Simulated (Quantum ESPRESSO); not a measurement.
**NbB2 under changes of volume**

One of the cells (9.089 Å³/atom); the others are scaled copies at fixed shape and fractional positions:

```
Nb B
1.0
     3.08600    0.00000    0.00000
    -1.54300    2.67255    0.00000
     0.00000    0.00000    3.30600
Nb B
1 2
Direct
  0.00000 0.00000 0.00000
  0.66667 0.33333 0.50000
  0.33333 0.66667 0.50000
```

```yaml
Program: Quantum ESPRESSO 7.5
Functional: LDA
Potentials_or_basis: GBRV 1.5 LDA
Cutoff: 612 eV
Density_cutoff: 4898 eV
k_mesh: 10 × 10 × 8
Occupations: fermi-dirac, width 0.05 eV
Spin: no spin polarisation
```

```csv
volume (Å³/atom),energy over the lowest point (meV/atom),pressure (GPa)
8.543,19.46,15.8
8.725,5.62,8.2
8.907,0.00,1.4
9.089,1.78,-4.9
9.271,10.27,-10.5
9.452,?,?
9.634,44.86,-20.1
```

Problem. What does the run at 9.452 Å³/atom give?

Solution. Energy over the lowest point 24.82 meV/atom; pressure -15.5 GPa.

Worked out: A Birch-Murnaghan fit of order 3 (a polynomial in V^(-2/3)) to the other rows has its minimum at 8.95 Å³/atom with B0 = V·E''(V) = 313 GPa and B' = 3.9 at fixed shape and positions, which overstates the stiffness. It gives 24.77 meV/atom at 9.452 Å³/atom, against the run's 24.82, and -dE/dV = -15.3 GPa, against -15.5.

Energies are extrapolated to zero smearing.

Time and hardware: 7 timed runs behind this (LDA single point; inputs of 3 atoms) needed 7 to 7.6 s of wall time each (median 7.2 s), on 2 MPI ranks of Arm Neoverse V2. Launch command: `OMP_NUM_THREADS=1 mpirun -n 2 pw.x -nk 2 -in pw.in > pw.out`. The hosts were shared with other jobs.
